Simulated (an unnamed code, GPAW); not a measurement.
This is a calculation of CoO for the unnamed code.

Contents of input.yaml:

```yaml
crystal:
  lattice:
    - [0.0, 2.1315, 2.1315]
    - [2.1315, 0.0, 2.1315]
    - [2.1315, 2.1315, 0.0]
  atoms:
    - { symbol: Co, position: [0.0, 0.0, 0.0], spin: 2.0 }
    - { symbol: O, position: [0.5, 0.5, 0.5] }
kpoints:
  mp_grid: { grid: [11, 11, 11] }
scf:
  occupations: { method: gaussian, width: 0.015 }
hamiltonian:
  xc: pbe
  pseudopotentials: { kind: all_electron, lapw: { basis_error: 0.001 } }
magnetization:
  spin_polarized: true
output:
  forces: true
  stress: true
  eigenvalues: true
```

Potentials or basis: all-electron LAPW, scalar-relativistic.

Run with:

```bash
$ dft run input.yaml --threads 2 --pin off --max-ram 6144MiB --backend cpu --events-out ev --progress --plain --runs-dir out
```

Question: Translate it to GPAW 26.7.0 (ASE script). Potentials or basis there: GPAW PAW data sets (gpaw-data 1.2.1), cutoff 800 eV.

Answer: As run (cutoffs and basis follow the program's own potentials, and thresholds, step limits or extra output files can differ):

Contents of run.py:

```python
from ase.dft.bandgap import bandgap
from ase.io import read, write
from ase.units import GPa
from gpaw import GPAW, PW

atoms = read('POSCAR')
atoms.set_initial_magnetic_moments([2.0, 0.0])

calc = GPAW(mode=PW(800),
            xc='PBE',
            kpts={'size': (11, 11, 11), 'gamma': True},
            occupations={'name': 'methfessel-paxton', 'order': 0, 'width': 0.015},
            nbands=17,
            convergence={'density': 1e-05, 'energy': 1e-05},
            maxiter=150,
            txt='gpaw.txt')
atoms.calc = calc
energy = atoms.get_potential_energy()
forces = atoms.get_forces()
stress = atoms.get_stress()
calc.write('gs.gpw')
write('result.traj', atoms)
print(f'Energy: {energy:.6f} eV')
print('Forces (eV/A):')
print(forces.round(4))
print('Stress (GPa):', (stress / GPa).round(3))
print('Moments:', calc.get_magnetic_moments().round(3))
print('Fermi level:', round(calc.get_fermi_level(), 4), 'eV')
print(f'Gap: {bandgap(calc)[0]:.4f} eV, direct: {bandgap(calc, direct=True)[0]:.4f} eV')
```

Contents of POSCAR:

```
CoO
1.0
    0.0000000000      2.1315000000      2.1315000000
    2.1315000000      0.0000000000      2.1315000000
    2.1315000000      2.1315000000      0.0000000000
Co O
1 1
Direct
    0.0000000000      0.0000000000      0.0000000000
    0.5000000000      0.5000000000      0.5000000000
```

Potentials or basis: GPAW PAW data sets (gpaw-data 1.2.1), pw.

Launch:

```sh
$ OMP_NUM_THREADS=1 python run.py
```

Both were run:

|  | unnamed code | GPAW |
| --- | --- | --- |
| Pressure | -1.6 GPa | -1.0 GPa |
| Net moment | 2.98 μB per cell | 2.99 μB per cell |

Where the unnamed code's input types no cutoff or centring, it takes its own default and a Γ-centred mesh.

The magnetic state is the one that the start led to; the real crystal's order can differ.

Pressure is positive in compression.

Wall time with 2 atoms in the input: PBE single point in the unnamed code, 14 s on 2 threads, on Arm Neoverse V2. Time covers all that its run computed. The hosts were shared, so the times are rough. The unnamed code was a development build.
